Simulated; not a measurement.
A series in volume scale on MgO

All results are calculated. Free energy against uniform scaling of the volume at fixed shape and fractions; periodic cell, basis, potentials, k mesh and filling as listed.

The cell before it is scaled or strained (space group P-6m2, No. 187):
```
MgO
1.0
      2.9380     0.0000     0.0000
     -1.4690     2.5444     0.0000
      0.0000     0.0000     2.6797
Mg O
1 1
Direct
  0.00000 0.00000 0.00000
  0.33333 0.66667 0.50000
```

Settings of every row: functional LDA; dispersion none; potentials PAW; wave cutoff 450 eV; density cutoff 1800 eV; k mesh 12x12x8; k shift 0x0x0; occupations fixed; smearing width 0 eV; spin none.

Limits: minimum outside the range; the cell comes from a prototype or a list of computed structures and needn't be the stable phase.

```
row  volume scale  V (Å³/atom)  pressure (GPa)  energy above lowest point (meV/atom)
  1          0.94        9.415           -0.84                                     0
  2          0.96        9.615           -3.99                                     3
  3          0.98        9.816           -6.81                                   9.8
  4             1       10.016           -9.34                                    20
  5          1.02       10.216               ?                                     ?
  6          1.04       10.417          -13.64                                  48.9
  7          1.06       10.617          -15.47                                  67.1
```

Question: what pressure and energy above lowest point should row 5 give?

Worked fit of pressure. Take u = (V_r/V)^(2/3) − 1 with V_r = 9.916 Å³ an atom, which is twice the finite (Eulerian) strain; such expansions in the strain, on which the Birch-Murnaghan equation of state is built, carry the rest volume and the bulk modulus. The shown rows have u = 0.03517, 0.02076, 0.00678, -0.00667, -0.03233, -0.04452. Least squares give pressure = −8.11 + 187.38 × u + 525.4 × u² + 667 × u³ GPa; a parabola predicts inner rows, each left out in turn, worse (root mean square 0.013 against 0.0067 GPa). The rows lie off it by 0.00, 0.00, 0.01, 0.00, 0.00, 0.00. The withheld row has u = -0.01967, so the fit gives −8.11 + 187.38 × (-0.01967) + 525.4 × (-0.01967)² + 667 × (-0.01967)³ = -11.60 GPa.

The calculation gave -11.61 GPa. The fit lies 0.01 GPa (0.068 % of the column's range) above it, one unit of the last digit.

Worked fit of energy above lowest point. Take u = (V_r/V)^(2/3) − 1 with V_r = 9.916 Å³ an atom, which is twice the finite (Eulerian) strain; such expansions in the strain, on which the Birch-Murnaghan equation of state is built, carry the rest volume and the bulk modulus. The shown rows have u = 0.03517, 0.02076, 0.00678, -0.00667, -0.03233, -0.04452. Least squares give energy above lowest point = 14.5 − 752.3 × u + 9648 × u² meV/atom; a straight line predicts inner rows, each left out in turn, worse (root mean square 6 against 0.065 meV/atom). The rows lie off it by 0.0, 0.0, 0.0, 0.1, 0.0, 0.0. The withheld row has u = -0.01967, so the fit gives 14.5 − 752.3 × (-0.01967) + 9648 × (-0.01967)² = 33.0 meV/atom.

The calculation gave 33.1 meV/atom. The fit lies 0.1 meV/atom (0.15 % of the column's range) below it, one unit of the last digit.

Cost: 7 timed runs behind this (inputs of 2 atoms) needed 1.7 to 1.8 s of wall time each (median 1.7 s), on one thread of Arm Neoverse V2. The hosts were shared, and the program was a development build.
